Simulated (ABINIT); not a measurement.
**PIr2: single point with LDA**

PIr2:

```
Ir P
1.0
     0.00000    2.76750    2.76750
     2.76750    0.00000    2.76750
     2.76750    2.76750    0.00000
Ir P
2 1
Cartesian
  4.1513 4.1513 4.1513
  1.3838 1.3838 1.3838
  0.0000 0.0000 0.0000
```

```
Program             : ABINIT 10.8.3 (patched build)
Task                : single point
Functional          : LDA
Potentials or basis : PseudoDojo NC SR LDA v0.4.1 standard
Cutoff              : 707 eV
k mesh              : 6 × 6 × 6
Occupations         : fermi-dirac, width 0.05 eV
Spin                : no spin polarisation
```

```json
{
 "Band gap on the k mesh": "none (metal or under the smearing width)",
 "Valence electrons inside the program's atomic spheres": "Ir 13.46; P 2.89"
}
```

Levels at points of the mesh, in eV from the Fermi level:
```tsv
k point	band 17	band 18	band 19	band 20	band 21	band 22	band 23	band 24
(0.00, 0.00, 0.00)	-0.68	0.19	1.47	1.47	4.26	4.26	4.28	4.82
(0.50, 0.00, 0.00)	-2.96	-2.77	-2.77	-2.66	3.57	4.27	4.27	7.99
(0.50, 0.50, 0.00)	-2.58	-1.01	-1.01	-0.19	1.32	1.57	5.24	6.35
```

It took 28 s on 1 thread of Arm Neoverse V1 (shared host), peak memory 0.06 GiB.

 Spin-orbit coupling is left out, which matters for the levels of Ir.
